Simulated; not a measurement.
## YbSe: the effect of Hubbard term

Crystal: YbSe.

```xyz
2
Lattice="0.0000 2.9335 2.9335 2.9335 0.0000 2.9335 2.9335 2.9335 0.0000" Properties=species:S:1:pos:R:3 pbc="T T T"
Yb    0.0000    0.0000    0.0000
Se    2.9335    2.9335    2.9335
```

Alike in all runs:

| Item | Value |
| --- | --- |
| Program | unnamed code |
| Task | projected density of states |
| Functional | r2SCAN |
| Potentials or basis | built-in PAW |
| Cutoff | 500 eV (not typed: the program's choice for these potentials) |
| k mesh | 8 × 8 × 8 |
| Occupations | fermi-dirac, width 0.05 eV |
| Spin | collinear spin, ferromagnetic start |
| Starting moments | [1.0, 0.0] μB |
| Hubbard projectors | ortho-atomic (the default) |
| Double counting | fll (the default) |

```tsv
Hubbard term	gap on the mesh (eV)	pressure (GPa)
none	none	-1.2
Yb f U = 1 eV	none	-0.5
Yb f U = 2 eV	none	0.1
Yb f U = 3 eV	0.31	0.6
Yb f U = 4 eV	?	?
Yb f U = 5 eV	0.91	1.3
Yb f U = 6 eV	1.18	1.6
Yb f U = 8 eV	1.59	2.0
```

Task: What does the run with Hubbard term Yb f U = 4 eV give?

Result: gap on the mesh 0.61 eV; pressure 1.0 GPa.

Worked out: A parabola through the other rows of the pressure, of slope 0.392 GPa per eV there, gives 1.0 GPa, against the run's 1.0.

Caveats: the magnetic or orbital state may not be the lowest; spin-orbit coupling is left out, which moves the levels of the heavy elements; the PAW data sets come from PBE, with cores solved anew for the run's functional, which leaves a small shift of forces and pressure; the density of states is complete only up to the lowest level of the last band computed; the starting moments weren't kept; without U or exact exchange the f levels are misplaced, which can shift volumes (some runs).

A k mesh can miss the band edges.

A gap of «none» marks a metal or a gap under the smearing width.

Time and hardware: 8 timed runs behind this (inputs of 2 atoms) took 8.2 to 12 s of wall time each (median 11 s), on 2 threads of Intel Xeon 6975P-C (Granite Rapids). Launch command: `dft run input.yaml --threads 2 --pin off --max-ram 5632MiB --backend cpu --events-out ev --progress --plain --runs-dir out`. The hosts were shared, so the times are rough. The program was a development build.
